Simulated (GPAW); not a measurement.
# CaO (Fm-3m) in GPAW: a series of runs

Aim: see how the results for CaO move with the level of theory and the settings. Levels: PBEsol, PBE. Tasks: relaxation of cell and atoms, single point.

All numbers are computed with GPAW 26.7.0; they aren't measurements. Logs are shortened: lines on timing, memory, paths and dates and some standing lists are left out, and cuts for length are marked. The log counts tension as positive stress, the text compression.

**1. The crystal as given**

The structure is cubic, space group Fm-3m (No. 225). The conventional cell has a = 4.807 Å, b = 4.807 Å, c = 4.807 Å, α = 90.00°, β = 90.00°, γ = 90.00°. Around Ca (site symmetry m-3m) lie 6 O at 2.40 Å. O (site symmetry m-3m) has 6 Ca at 2.40 Å as nearest neighbours.

The cell is a database's computed one.

**2. Relaxation of cell and atoms, PBEsol, target pressure 30 GPa, at which the enthalpy is minimised**

run.py reads:

```python
from ase import Atoms
from ase.filters import FrechetCellFilter
from ase.io import write
from ase.optimize import BFGS
from ase.units import GPa
from gpaw import GPAW, PW, setup_paths

setup_paths.insert(0, '.')

atoms = Atoms(['Ca', 'O'],
              cell=[[0.0, 2.403555696, 2.403555696],
                    [2.403555696, 0.0, 2.403555696],
                    [2.403555696, 2.403555696, 0.0]],
              scaled_positions=[[0.0, 0.0, 0.0],
                                [0.5, 0.5, 0.5]],
              pbc=True)

calc = GPAW(mode=PW(800),
            xc='PBEsol',
            kpts={'size': (10, 10, 10), 'gamma': True},
            occupations={'name': 'fermi-dirac', 'width': 0.05},
            nbands=16,
            convergence={'density': 1e-05, 'forces': 0.0001},
            maxiter=150,
            txt='gpaw.txt')
atoms.calc = calc
opt = BFGS(FrechetCellFilter(atoms, scalar_pressure=30 * GPa), trajectory='relax.traj', logfile='-')
done = opt.run(fmax=0.02, steps=60)
calc.write('gs.gpw')
write('result.traj', atoms)
print('Converged:', done)
print('Cell:', atoms.cell.cellpar().round(4))
print('Volume:', round(atoms.get_volume(), 4))
print(atoms.get_scaled_positions().round(5))
```

Potentials or basis: PAW data sets generated in the run's folder for this functional, pw.

On the command line:

```bash
gpaw-setup -f PBEsol Ca O
OMP_NUM_THREADS=1 python run.py
```

gpaw.txt:

```text
__  _  _
 | _ |_)|_||  |
 |__||  | ||/\| - 26.7.0

Input parameters:
  mode=PW(ecut=800.0),
  convergence={'density': 1e-05, 'forces': 0.0001},
  kpts=MonkhorstPack(size=(10, 10, 10), gamma=True),
  maxiter=150,
  nbands=16,
  occupations=Occupations(name='fermi-dirac', width=0.05),
  xc=XC(name='PBEsol')

Diagonalizing LCAO Hamiltonian
Converting LCAO to pw mode

               O

       Ca

Atoms  # Å, Bohr magnetons
|   | symbol |        x |        y |        z |    initial magnetic moments |
|---|--------|----------|----------|----------|-----------------------------|
| 0 |     Ca | 0.000000 | 0.000000 | 0.000000 | ( 0.0000,  0.0000,  0.0000) |
| 1 |      O | 2.403556 | 2.403556 | 2.403556 | ( 0.0000,  0.0000,  0.0000) |

Unit cell  # Å
| periodic |        x |        y |        z |  lengths |    angles |
|----------|----------|----------|----------|----------|-----------|
|      yes | 0.000000 | 2.403556 | 2.403556 | 3.399141 | 60.000000 |
|      yes | 2.403556 | 0.000000 | 2.403556 | 3.399141 | 60.000000 |
|      yes | 2.403556 | 2.403556 | 0.000000 | 3.399141 | 60.000000 |

Number of symmetries: 48
Symmetry operations  # r_c * U_cc + t_c -> r_c
|    | kind |            matrix            |
|----|------|------------------------------|
|  0 |  σ   |  1, 0, 0,  1, 0,-1,  1,-1, 0 |
|  1 |  C2  |  1, 0, 0,  1,-1, 0,  1, 0,-1 |
|  2 |  E   |  1, 0, 0,  0, 1, 0,  0, 0, 1 |
|  3 |  σ   |  1, 0, 0,  0, 0, 1,  0, 1, 0 |
|  4 |  C4  |  1, 0,-1,  1, 0, 0,  1,-1, 0 |
|  5 |  S6  |  1, 0,-1,  1,-1, 0,  1, 0, 0 |
|  6 |  σ   |  1, 0,-1,  0, 1,-1,  0, 0,-1 |
|  7 |  C3  |  1, 0,-1,  0, 0,-1,  0, 1,-1 |
|  8 |  S6  |  1,-1, 0,  1, 0, 0,  1, 0,-1 |
[... 225 lines left out ...]
Gap: 3.592 eV
Transition (v -> c):
  (s=0, k=0, n=7, [0.00, 0.00, 0.00]) -> (s=0, k=41, n=8, [0.50, 0.50, 0.00])
Direct/indirect transitions are different
Direct gap: 3.973 eV
Transition at: (s=0, k=41, n=7, [0.50, 0.50, 0.00])

Stress tensor  # eV/Ang^3
|        x |         y |         z |
|----------|-----------|-----------|
| 0.012930 |  0.000000 |  0.000000 |
| 0.000000 |  0.012930 | -0.000000 |
| 0.000000 | -0.000000 |  0.012930 |

Forces  # eV/Ang
|        x |        y |        z |
|----------|----------|----------|
| -0.00000 | -0.00000 | -0.00000 |  # Ca   0
|  0.00000 | -0.00000 | -0.00000 |  # O    1

Interpolating wave functions to new cell

               O

       Ca

Atoms  # Å, Bohr magnetons
|   | symbol |         x |         y |         z |    initial magnetic moments |
|---|--------|-----------|-----------|-----------|-----------------------------|
| 0 |     Ca | -0.000000 | -0.000000 | -0.000000 | ( 0.0000,  0.0000,  0.0000) |
| 1 |      O |  2.356306 |  2.356306 |  2.356306 | ( 0.0000,  0.0000,  0.0000) |

[... 291 lines left out ...]
|  4 |  C4  |  1, 0,-1,  1, 0, 0,  1,-1, 0 |
|  5 |  S6  |  1, 0,-1,  1,-1, 0,  1, 0, 0 |
|  6 |  σ   |  1, 0,-1,  0, 1,-1,  0, 0,-1 |
|  7 |  C3  |  1, 0,-1,  0, 0,-1,  0, 1,-1 |
|  8 |  S6  |  1,-1, 0,  1, 0, 0,  1, 0,-1 |
[... 231 lines left out ...]
Stress tensor  # eV/Ang^3
|         x |         y |         z |
|-----------|-----------|-----------|
| -0.226958 |  0.000000 |  0.000000 |
|  0.000000 | -0.226958 |  0.000000 |
|  0.000000 |  0.000000 | -0.226958 |

Forces  # eV/Ang
|        x |       y |        z |
|----------|---------|----------|
|  0.00000 | 0.00000 | -0.00000 |  # Ca   0
| -0.00000 | 0.00000 | -0.00000 |  # O    1

Interpolating wave functions to new cell

              O

       Ca

Atoms  # Å, Bohr magnetons
|   | symbol |         x |         y |        z |    initial magnetic moments |
|---|--------|-----------|-----------|----------|-----------------------------|
| 0 |     Ca | -0.000000 | -0.000000 | 0.000000 | ( 0.0000,  0.0000,  0.0000) |
| 1 |      O |  2.254528 |  2.254528 | 2.254528 | ( 0.0000,  0.0000,  0.0000) |

Unit cell  # Å
| periodic |         x |         y |         z |  lengths |    angles |
|----------|-----------|-----------|-----------|----------|-----------|
|      yes | -0.000000 |  2.254528 |  2.254528 | 3.188384 | 60.000000 |
|      yes |  2.254528 | -0.000000 |  2.254528 | 3.188384 | 60.000000 |
|      yes |  2.254528 |  2.254528 | -0.000000 | 3.188384 | 60.000000 |

Number of symmetries: 48
Symmetry operations  # r_c * U_cc + t_c -> r_c
|    | kind |            matrix            |
|----|------|------------------------------|
|  0 |  σ   |  1, 0, 0,  1, 0,-1,  1,-1, 0 |
|  1 |  C2  |  1, 0, 0,  1,-1, 0,  1, 0,-1 |
|  2 |  E   |  1, 0, 0,  0, 1, 0,  0, 0, 1 |
|  3 |  σ   |  1, 0, 0,  0, 0, 1,  0, 1, 0 |
|  4 |  C4  |  1, 0,-1,  1, 0, 0,  1,-1, 0 |
|  5 |  S6  |  1, 0,-1,  1,-1, 0,  1, 0, 0 |
|  6 |  σ   |  1, 0,-1,  0, 1,-1,  0, 0,-1 |
|  7 |  C3  |  1, 0,-1,  0, 0,-1,  0, 1,-1 |
|  8 |  S6  |  1,-1, 0,  1, 0, 0,  1, 0,-1 |
[... 230 lines left out ...]
Stress tensor  # eV/Ang^3
|         x |         y |         z |
|-----------|-----------|-----------|
| -0.182551 |  0.000000 |  0.000000 |
|  0.000000 | -0.182551 | -0.000000 |
|  0.000000 | -0.000000 | -0.182551 |

Forces  # eV/Ang
|       x |        y |        z |
|---------|----------|----------|
| 0.00000 |  0.00000 |  0.00000 |  # Ca   0
| 0.00000 | -0.00000 | -0.00000 |  # O    1

Interpolating wave functions to new cell

              O

       Ca

Atoms  # Å, Bohr magnetons
|   | symbol |         x |         y |        z |    initial magnetic moments |
|---|--------|-----------|-----------|----------|-----------------------------|
| 0 |     Ca | -0.000000 | -0.000000 | 0.000000 | ( 0.0000,  0.0000,  0.0000) |
| 1 |      O |  2.252177 |  2.252177 | 2.252177 | ( 0.0000,  0.0000,  0.0000) |

Unit cell  # Å
| periodic |         x |        y |        z |  lengths |    angles |
|----------|-----------|----------|----------|----------|-----------|
|      yes | -0.000000 | 2.252177 | 2.252177 | 3.185059 | 60.000000 |
|      yes |  2.252177 | 0.000000 | 2.252177 | 3.185059 | 60.000000 |
|      yes |  2.252177 | 2.252177 | 0.000000 | 3.185059 | 60.000000 |

Number of symmetries: 48
Symmetry operations  # r_c * U_cc + t_c -> r_c
|    | kind |            matrix            |
|----|------|------------------------------|
|  0 |  σ   |  1, 0, 0,  1, 0,-1,  1,-1, 0 |
|  1 |  C2  |  1, 0, 0,  1,-1, 0,  1, 0,-1 |
|  2 |  E   |  1, 0, 0,  0, 1, 0,  0, 0, 1 |
|  3 |  σ   |  1, 0, 0,  0, 0, 1,  0, 1, 0 |
|  4 |  C4  |  1, 0,-1,  1, 0, 0,  1,-1, 0 |
|  5 |  S6  |  1, 0,-1,  1,-1, 0,  1, 0, 0 |
|  6 |  σ   |  1, 0,-1,  0, 1,-1,  0, 0,-1 |
|  7 |  C3  |  1, 0,-1,  0, 0,-1,  0, 1,-1 |
|  8 |  S6  |  1,-1, 0,  1, 0, 0,  1, 0,-1 |
[... 229 lines left out ...]
Stress tensor  # eV/Ang^3
|         x |         y |         z |
|-----------|-----------|-----------|
| -0.187150 | -0.000000 |  0.000000 |
| -0.000000 | -0.187150 |  0.000000 |
|  0.000000 |  0.000000 | -0.187150 |

Forces  # eV/Ang
|        x |       y |       z |
|----------|---------|---------|
| -0.00000 | 0.00000 | 0.00000 |  # Ca   0
| -0.00000 | 0.00000 | 0.00000 |  # O    1

# Writing to gs.gpw (mode='')
```

stdout:

```text
Step          Energy          fmax
BFGS:    0       -8.502706        2.779544
BFGS:    1       -8.788865        2.030013
BFGS:    2       -9.061480        0.442149
BFGS:    3       -9.073100        0.053797
BFGS:    4       -9.073259        0.001092
Converged: True
Cell: [ 3.1851  3.1851  3.1851 60.     60.     60.    ]
Volume: 22.8474
[[0.  0.  0. ]
 [0.5 0.5 0.5]]
```

It took 98 s on 1 thread of Arm Neoverse V1, shared host; peak memory 0.22 GiB.

What came out:

```
Free energy                                            : -13.3513 eV
Relaxed volume                                         : 11.42 Å³/atom
Relaxed cell                                           : a = 3.185 Å, b = 3.185 Å, c = 3.185 Å, α = 60.00°, β = 60.00°, γ = 60.00°
Space group after relaxing (to 0.05 Å)                 : Fm-3m (No. 225)
Energy change on relaxing (the enthalpy is what falls) : +175.7 meV/atom
Ionic steps                                            : 5
Pressure after relaxing                                : 30.0 GPa
Band gap on the k mesh                                 : 3.43 eV, indirect (least direct gap 3.72 eV)
```

Step by step:
```tsv
step	energy change (eV)	largest force (eV/Å)	pressure (GPa)	volume (Å³)
1	0.0000	0.0000	-2.07	27.77
2	0.0145	0.0000	5.14	26.17
3	0.4718	0.0000	36.36	22.27
4	0.3381	0.0000	29.25	22.92
5	0.3514	0.0000	29.98	22.85
```

Final structure:
```
Ca O
1.0
     0.00000    2.25218    2.25218
     2.25218    0.00000    2.25218
     2.25218    2.25218    0.00000
Ca O
1 1
Direct
  0.00000 0.00000 0.00000
  0.50000 0.50000 0.50000
```

Caveat: the real-space grid changes only in steps as the cell moves; the volume moved by over 15 % at a fixed basis, so the end points are rough.

**3. Single point, PBE**

run.py reads:

```python
from ase import Atoms
from ase.dft.bandgap import bandgap
from ase.io import write
from ase.units import GPa
from gpaw import GPAW, PW

atoms = Atoms(['Ca', 'O'],
              cell=[[0.0, 2.403555696, 2.403555696],
                    [2.403555696, 0.0, 2.403555696],
                    [2.403555696, 2.403555696, 0.0]],
              scaled_positions=[[0.0, 0.0, 0.0],
                                [0.5, 0.5, 0.5]],
              pbc=True)

calc = GPAW(mode=PW(600),
            xc='PBE',
            kpts={'size': (8, 8, 8), 'gamma': True},
            occupations={'name': 'fermi-dirac', 'width': 0.05},
            nbands=16,
            maxiter=120,
            txt='gpaw.txt')
atoms.calc = calc
energy = atoms.get_potential_energy()
forces = atoms.get_forces()
stress = atoms.get_stress()
calc.write('gs.gpw')
write('result.traj', atoms)
print(f'Energy: {energy:.6f} eV')
print('Forces (eV/A):')
print(forces.round(4))
print('Stress (GPa):', (stress / GPa).round(3))
print('Fermi level:', round(calc.get_fermi_level(), 4), 'eV')
print(f'Gap: {bandgap(calc)[0]:.4f} eV, direct: {bandgap(calc, direct=True)[0]:.4f} eV')
```

Potentials or basis: GPAW PAW data sets (gpaw-data 1.2.1), pw.

On the command line:

```bash
OMP_NUM_THREADS=1 python run.py
```

It took 7.8 s on 1 thread of Arm Neoverse V2, shared host; peak memory 0.13 GiB.

The run converged. Its results:

| Item | Value |
| --- | --- |
| Free energy | -13.0275 eV |
| Pressure | -1.1 GPa |
| Band gap on the k mesh | 3.69 eV, indirect (least direct gap 4.07 eV) |

Levels at points of the mesh, in eV from the valence-band top:
| k point | band 6 | band 7 | band 8 | band 9 | band 10 | band 11 |
| --- | --- | --- | --- | --- | --- | --- |
| (0.00, 0.00, 0.00) | 0.00 | 0.00 | 0.00 | 4.73 | 6.24 | 6.24 |
| (0.50, 0.50, 0.00) | -1.31 | -0.37 | -0.37 | 3.69 | 8.02 | 8.84 |
| (0.50, 0.50, 0.50) | -2.61 | -1.16 | -1.16 | 7.06 | 8.32 | 8.32 |

Caveat: the cutoff is short for stress and forces, so pressures can be off by a GPa or more.
